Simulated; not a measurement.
What is wrong with this input? (Al₂Ru)

Intended: Al₂Ru, PBEsol, plane waves and PAW. The input:

```yaml
crystal:
  lattice:
    - [-0.8257392316, 0.8257392316, 2.2340824167]
    - [0.8257392316, -0.8257392316, 2.2340824167]
    - [0.8257392316, 0.8257392316, -2.2340824167]
  atoms:
    - { symbol: Al, position: [0.65920219, 0.65920219, 0.0] }
    - { symbol: Al, position: [0.34079781, 0.34079781, 0.0] }
    - { symbol: Ru, position: [0.0, 0.0, 0.0] }
basis:
  ecutwfc: 420
kpoints:
  mp_grid: { grid: [18, 18, 18] }
hamiltonian:
  xc: pbesol
scf:
  occupations: { method: gaussian, width: 0.1 }
  max_iter: 78
output:
  forces: true
  stress: true
  eigenvalues: true
```

Command:

```bash
dft run input.yaml --threads 1 --pin off --max-ram 2560MiB --backend cpu --events-out ev --progress --plain --runs-dir out
```

From the log (HF is the Harris–Foulkes energy, dr2 the density residual in eV):

```text
basis.fft_grid_basis auto: the FFT boxes are laid along the combinations [[1, 0, 1], [0, 1, 1], [0, 0, 1]] of the cell's own vectors, 1.651, 1.651 and 2.521 Å long. The dense box has 15×15×18 points. Along the cell's own vectors, as sized, it would have 18×18×18, 1.44 times as many. Of the 16 symmetry operations that the crystal satisfies within crystal.symmetry.tolerance (time reversal apart …
Pseudopotential: Al, paw, valence charge 3, recommended cutoff 420 eV (normal)
Pseudopotential: Ru, paw, valence charge 16, recommended cutoff 420 eV (normal)
Crystal: 3 atoms, lattice volume = 6.093 Å³
Basis set: ecut = 420 eV, 111 PW (Γ), FFT grids on a1+a3, a2+a3, a3, exchange–correlation on 30×30×36 points (8 copies of the dense FFT grid, shifted against one another)
Bands: 15, of which v1, the nominal top of the filled ones, is band 11 counted from 1 (10 counted from 0)
Symmetry: 16 space group operations
Space group: I4/mmm (ITA 139), of the structure as read, at distance tolerance 1.8e-5 Å
k-points: 480 of 5832
PAW frozen core: Al, regenerated for the run's functional, and the local potential with it (the file was generated under x = pbe(κ = 0.804, μ = 0.2195), c = pbe(β = 0.0667))
PAW frozen core: Ru, regenerated for the run's functional, and the local potential with it (the file was generated under x = pbe(κ = 0.804, μ = 0.2195), c = pbe(β = 0.0667))
Initial density: superposition of atomic densities, corrected by the library's trained network
SCF iter   1: HF=-6592.299860 eV  Δρ=1.14e0  dr2=7.00e1
SCF iter   2: HF=-6569.246806 eV  Δρ=4.65e-1  dr2=6.99e0
SCF iter   3: HF=-6565.683637 eV  Δρ=1.05e-1  dr2=2.03e-1
SCF iter   4: HF=-6565.629156 eV  Δρ=2.74e-2  dr2=2.22e-2
SCF iter   5: HF=-6565.626711 eV  Δρ=6.10e-3  dr2=1.41e-3
SCF iter   6: HF=-6565.626601 eV  Δρ=8.73e-4  dr2=3.78e-5
SCF iter   7: HF=-6565.626596 eV  Δρ=3.18e-4  dr2=5.83e-6
SCF iter   8: F=-6565.626594 eV  HF=-6565.626594 eV  Δρ=1.78e-5  dr2=1.37e-8
Error: refused after 8 iterations: one_centre_occupation = 4.63e0 (threshold 2.00e0); read on the Al atom at site 1 (counted from 0), in its partial waves of l = 2. The loop had accepted its state. The figure is how many electrons the atom's PAW partial-wave expansion lays in one spin orbital inside its sphere …
```

Question: Why did this happen?

Answer: The fault is lattice vectors converted from bohr twice. Every length is 0.529 of its true value, so the cell is crushed to 15 % of its volume. The cure is the vectors in angstrom.

The change to the input (which also takes the iteration limit of the reference run):

```diff
 crystal:
   lattice:
-    - [-0.8257392316, 0.8257392316, 2.2340824167]
-    - [0.8257392316, -0.8257392316, 2.2340824167]
-    - [0.8257392316, 0.8257392316, -2.2340824167]
+    - [-1.56042162, 1.56042162, 4.22180559]
+    - [1.56042162, -1.56042162, 4.22180559]
+    - [1.56042162, 1.56042162, -4.22180559]
 scf:
-  max_iter: 78
```

Result of the mended run: a largest force of 0.049 eV/Å, no gap.

Time of the mended run: 22 s on 1 thread of Arm Neoverse V1, with other jobs on the host, peak memory 0.49 GiB.